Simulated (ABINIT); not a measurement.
A run of ABINIT 10.8.3 (patched build) is set up as follows.

The input run.abi:

```
# Pseudopotentials
pp_dirpath "./"
pseudos "In.upf, Ga.upf, N.upf"

# Structure
acell 3*1.0
rprim
     6.1431936845     0.4702408850    -0.5487811909
    -2.6643562893     5.0548512387     0.3528575044
    -0.8962525790     0.1479745696    11.4642673475
ntypat 3
znucl 49 31 7
natom 4
typat 1 2 3 3
xred
     0.0213720000     0.0279150000    -0.0004830000
     0.6452140000     0.3256660000     0.4808300000
     0.6614810000     0.3424580000     0.1520220000
     1.0443020000     1.0007390000     0.6080070000
chkprim 0
chksymtnons 0
tolsym 1.0e-6

# Plane-wave basis
ecut 40.0

# k points
kptopt 1
ngkpt 7 8 4
nshiftk 1
shiftk 0.0 0.0 0.0

# Exchange and correlation
ixc 7

# Bands and occupations
nband 22
occopt 3
tsmear 0.05 eV

# SCF cycle
nstep 100
tolvrs 1.0e-10

# Output
iomode 3
prtwf 0
prtden 0
prteig 0
prtebands 0
```

Potentials or basis: PseudoDojo NC SR LDA v0.4.1 standard.

The run is started by

```console
$ abinit run.abi > log 2>&1
```

Estimate the largest force.

1.291 eV/Å.

What does it give for the pressure?

-6.7 GPa.

Forces in eV/Å, atoms in the order of the input:
```
In  -0.612 -0.643 -0.937
Ga   0.646  0.526  0.802
N    0.366  0.568  0.305
N   -0.400 -0.452 -0.170
```

The LDA single point behind this (4 atoms in its input) needed 11 min of wall time on one thread of Arm Neoverse V1. The host was shared, so the time is rough.
